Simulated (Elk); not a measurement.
# Eigenvalues along a path: LiHPd

```
cell (Å)
  2.7795 0.0000 0.0000
  0.0000 2.7795 0.0000
  0.0000 0.0000 3.9043
atom  nuclear charge  fractional position
  1  3.00  0.5000 0.5000 0.5000
  2  1.00  0.5000 0.5000 0.0000
  3  46.00  0.0000 0.0000 0.0000
```

The cell is Materials Project entry mp-1018133, used as a structure alone.

All numbers are PBE results (scalar-relativistic) from Elk 11.2.3 (with local patches), with a Γ-centred 11×11×8 k mesh, Fermi–Dirac smearing of 0.054 eV, R·Kmax = 7.5, lmax = 8, sphere radii Li 1.58, H 1.23, Pd 2.29 bohr, no spin polarisation. Methods: all-electron APW+lo with Dirac cores.

Elk's basis wasn't converged run by run.

Path points, in fractions of the reciprocal vectors: Γ (0.000, 0.000, 0.000), X (0.000, 0.500, 0.000), M (0.500, 0.500, 0.000), Z (0.000, 0.000, 0.500), R (0.000, 0.500, 0.500), A (0.500, 0.500, 0.500). Levels in eV from the Fermi level; bands 6 to 14, counted from the lowest band of the run. The gap is zero.

```
# k(1/Å) point b6 b7 b8 b9 b10 b11 b12 b13 b14
0.000 Γ -9.34 -4.90 -4.35 -2.07 -2.07 -1.66 1.40 5.40 10.23
0.174 - -9.21 -4.83 -4.32 -2.28 -2.06 -1.75 1.70 5.17 9.58
0.348 - -8.83 -4.65 -4.21 -2.75 -2.03 -2.00 2.45 4.47 8.55
0.522 - -8.23 -4.42 -4.07 -3.26 -2.32 -1.99 3.41 3.46 7.76
0.696 - -7.45 -4.25 -3.90 -3.71 -2.64 -1.94 2.31 4.63 7.18
0.869 - -6.58 -4.34 -4.03 -3.76 -2.89 -1.90 1.48 5.94 6.74
1.043 - -5.72 -4.77 -4.19 -3.67 -3.02 -1.88 1.07 6.49 7.33
1.130 X -5.50 -4.94 -4.21 -3.66 -3.04 -1.88 1.02 6.46 7.81
1.224 - -5.60 -4.89 -4.20 -3.65 -2.91 -1.92 1.03 6.43 7.88
1.413 - -6.17 -4.48 -4.12 -3.53 -2.17 -2.17 1.07 6.21 8.45
1.601 - -6.85 -3.97 -3.71 -3.32 -2.57 -1.16 1.14 5.83 8.39
1.790 - -7.44 -3.78 -3.07 -2.98 -2.66 -0.11 1.24 5.37 8.19
1.978 - -7.85 -3.61 -3.30 -2.84 -1.54 0.83 1.38 4.91 7.68
2.166 - -8.07 -3.51 -3.48 -2.70 -0.72 1.45 1.51 4.58 6.49
2.261 M -8.09 -3.50 -3.50 -2.68 -0.60 1.54 1.54 4.53 6.31
2.355 - -8.07 -3.50 -3.49 -2.70 -0.72 1.31 1.66 4.57 6.49
2.543 - -7.86 -3.51 -3.40 -2.84 -1.38 0.02 2.38 4.54 7.68
2.731 - -7.55 -3.51 -3.23 -3.10 -2.19 -1.42 3.35 4.31 7.55
2.919 - -7.35 -3.44 -3.42 -3.01 -2.97 -2.47 4.09 4.43 6.51
3.107 - -7.56 -3.73 -3.64 -3.28 -2.80 -2.75 4.03 5.17 5.63
3.295 - -8.14 -4.18 -3.99 -3.00 -2.54 -2.49 3.83 4.21 6.94
3.483 - -8.76 -4.58 -4.19 -2.63 -2.27 -2.09 2.64 4.64 8.32
3.671 - -9.18 -4.82 -4.31 -2.25 -2.12 -1.77 1.75 5.16 9.60
3.859 Γ -9.34 -4.90 -4.35 -2.07 -2.07 -1.66 1.40 5.40 10.23
4.038 - -9.32 -4.90 -4.26 -2.09 -2.09 -1.66 0.94 5.97 10.41
4.217 - -9.29 -4.89 -3.99 -2.13 -2.13 -1.66 -0.01 7.24 10.92
4.395 - -9.26 -4.87 -3.53 -2.17 -2.17 -1.65 -1.06 8.71 11.75
4.574 - -9.23 -4.87 -2.87 -2.20 -2.20 -2.03 -1.65 9.91 12.84
4.664 Z -9.23 -4.87 -2.50 -2.44 -2.21 -2.21 -1.65 10.11 13.07
4.751 - -9.20 -4.85 -2.60 -2.49 -2.20 -2.05 -1.68 9.91 12.54
4.925 - -8.94 -4.71 -3.08 -2.45 -2.18 -1.85 -1.59 8.61 10.89
5.098 - -8.44 -4.48 -3.54 -2.37 -2.14 -2.13 -1.14 6.94 9.46
5.272 - -7.75 -4.25 -3.94 -2.46 -2.28 -2.07 -0.75 5.39 8.31
5.446 - -6.93 -4.25 -4.18 -2.75 -2.17 -2.02 -0.43 4.19 7.45
5.620 - -6.08 -4.44 -4.41 -2.94 -2.08 -1.98 -0.21 3.46 6.92
5.794 R -5.55 -4.72 -4.51 -3.01 -2.04 -1.96 -0.14 3.22 6.74
5.968 - -5.87 -4.55 -4.49 -2.59 -2.20 -2.02 0.18 3.25 6.71
6.142 - -6.49 -4.42 -4.06 -2.68 -1.97 -1.66 0.88 3.34 6.64
6.316 - -7.12 -4.31 -3.31 -3.17 -1.88 -0.52 1.77 3.48 6.55
6.490 - -7.63 -4.20 -3.58 -2.48 -1.70 0.75 2.81 3.70 6.46
6.663 - -7.99 -4.10 -3.87 -2.04 -1.18 2.11 3.99 4.00 6.40
6.837 - -8.17 -4.05 -4.02 -1.93 -0.67 3.56 4.26 5.08 5.34
6.924 A -8.20 -4.04 -4.04 -1.92 -0.60 4.31 4.31 4.31 5.87
7.018 - -8.17 -4.04 -4.03 -1.93 -0.69 3.42 4.43 5.05 5.28
7.206 - -7.97 -4.04 -3.91 -2.03 -1.26 1.50 3.83 5.23 5.89
7.394 - -7.64 -4.02 -3.70 -2.25 -2.05 -0.19 2.55 6.19 6.49
7.582 - -7.39 -3.96 -3.41 -2.85 -2.63 -1.29 1.44 6.35 7.45
7.770 - -7.53 -3.82 -3.55 -3.08 -2.87 -1.79 0.49 6.61 8.19
7.959 - -8.05 -4.12 -3.59 -2.74 -2.67 -2.03 -0.34 7.15 9.15
8.147 - -8.65 -4.53 -3.26 -2.46 -2.45 -2.00 -1.08 8.09 10.36
8.335 - -9.08 -4.78 -2.85 -2.47 -2.27 -1.76 -1.73 9.34 11.83
8.523 Z -9.23 -4.87 -2.50 -2.44 -2.21 -2.21 -1.65 10.11 13.07
```

Time and hardware: the Elk run behind this (3 atoms in its input) took 1.8 min on one thread of AMD EPYC 7R43 (Zen 3). Command: `OMP_NUM_THREADS=1 elk`. The host was shared, so the time is rough.
